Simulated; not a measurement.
Runs of the program on MgSe. Symmetry: P6_3mc, No. 186, hexagonal system. The conventional cell has a = 4.221 Å, b = 4.221 Å, c = 6.817 Å, α = 90.00°, β = 90.00°, γ = 120.00°. Around Se (site symmetry 3m) lie 4 Mg at 2.57 to 2.58 Å. Mg (site symmetry 3m) is surrounded by 4 Se at 2.57 to 2.58 Å. The cell comes from a database or a generator and needn't be the stable form of this composition.

```tsv
task	level	k mesh	cutoff (eV)	points for each segment of the path	gap on the mesh (eV)	pressure (GPa)	V0 of scaled cells (Å³/atom)	B0 (GPa)	largest force (eV/Å)
band structure	PBEsol	7 × 7 × 4	420	14	2.52	-0.3	-	-	0.01
band structure	LDA	7 × 7 × 4	420	14	2.39	(a)	-	-	0.01
equation of state	LDA	7 × 7 × 4	420	-	-	-	25.30	51	-
band structure	PBE0	6 × 6 × 4	420	4	4.29	-	-	-	0.01
equation of state	PBEsol	7 × 7 × 4	420	-	-	-	26.16	48	-
band structure	r2SCAN	7 × 7 × 4	500	14	3.36	0.0	-	-	0.01
equation of state	r2SCAN	7 × 7 × 4	500	-	-	-	26.30	50	-
band structure	HSE06	6 × 6 × 4	420	4	(b)	-	-	-	0.01
```

Alike in all rows: potentials or basis built-in PAW; no spin polarisation; cell as given; smearing fermi-dirac 0.05 eV.

Question: Estimate the missing entries.

Answer: (a) -1.8; (b) 3.64.

Caveats: the PAW data sets come from PBE, with cores solved anew for the run's functional, which leaves a small shift of forces and pressure; the cell was scaled at fixed shape and fractional positions, which overstates the stiffness of a crystal with free parameters, most of all of layers and chains (some runs).

A k mesh can miss the band edges, and the runs leave out spin-orbit coupling on Se.

Not every run made on this cell is shown here.

Time and hardware: 8 timed runs behind this (inputs of 4 atoms) took 17 to 82 s of wall time each (median 41 s), on 1 to 2 threads of AMD EPYC 7R13 (Zen 3) or Intel Xeon at 2.3 GHz, plus one NVIDIA H100 GPU for 2 of the runs. For example: PBEsol band structure, 17 s on one thread; HSE06 band structure, 82 s on one NVIDIA H100 GPU, with 2 threads. This isn't a like-for-like benchmark. The hosts were shared with other jobs. The program was a development build.
